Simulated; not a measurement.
CaHCl:

```xyz
6
Lattice="3.8510 0.0000 0.0000 0.0000 3.8510 0.0000 0.0000 0.0000 6.8610" Properties=species:S:1:pos:R:3 pbc="T T T"
Ca    1.9255    0.0000    5.8593
Ca    0.0000    1.9255    1.0017
Cl    1.9255    0.0000    2.0926
Cl    0.0000    1.9255    4.7684
H     1.9255    1.9255    0.0000
H     0.0000    0.0000    0.0000
```

```yaml
Program: an electronic-structure code
Task: relaxation of cell and atoms
Functional: LDA
Potentials_or_basis: built-in PAW
Cutoff: "420 eV (not typed: the program's choice for these potentials)"
k_mesh: 7 × 7 × 4
Occupations: fermi-dirac, width 0.05 eV
Spin: no spin polarisation
```

At the start: volume 16.96 Å³/atom.

Problem. Where does the relaxation end?

Solution. It ends after 8 steps and the volume is 15.26 Å³/atom (-10.0 %); space group P4/nmm (No. 129, to 0.05 Å).

Step by step:
| step | energy change (eV) | largest force (eV/Å) | volume (Å³) |
| --- | --- | --- | --- |
| 1 | 0.0000 | 1.0598 | 101.75 |
| 2 | -0.3078 | 0.5316 | 100.01 |
| 3 | -0.5524 | 0.1800 | 93.70 |
| 4 | -0.5588 | 0.1868 | 90.43 |
| 5 | -0.5708 | 0.0235 | 91.48 |
| 6 | -0.5716 | 0.0188 | 91.40 |
| 7 | -0.5717 | 0.0059 | 91.56 |
| 8 | -0.5698 | 0.0059 | 91.56 |

Final structure:
```
Ca Cl H
1.0
     3.72450    0.00000    0.00000
     0.00000    3.72450    0.00000
     0.00000    0.00000    6.60051
Ca Cl H
2 2 2
Direct
  0.50000 0.00000 0.80359
  0.00000 0.50000 0.19641
  0.50000 0.00000 0.35022
  0.00000 0.50000 0.64978
  0.50000 0.50000 0.00000
  0.00000 0.00000 0.00000
```

Caveat: the plane-wave basis is chosen anew once the cell has moved, so the energies of steps on either side of that aren't comparable; the PAW data sets come from PBE, with cores solved anew for the run's functional, which leaves a small shift of forces and pressure.

Timing: a run of the LDA cell relaxation behind this (6 atoms in its input) needed 24 s of wall time on one thread of Intel Xeon at 2.3 GHz, with a peak memory of 0.4 GiB. The command was `dft run input.yaml --threads 1 --pin off --max-ram 3584MiB --backend cpu --events-out ev --progress --plain --runs-dir out`. The host was shared, so the time is rough. The program was a development build.
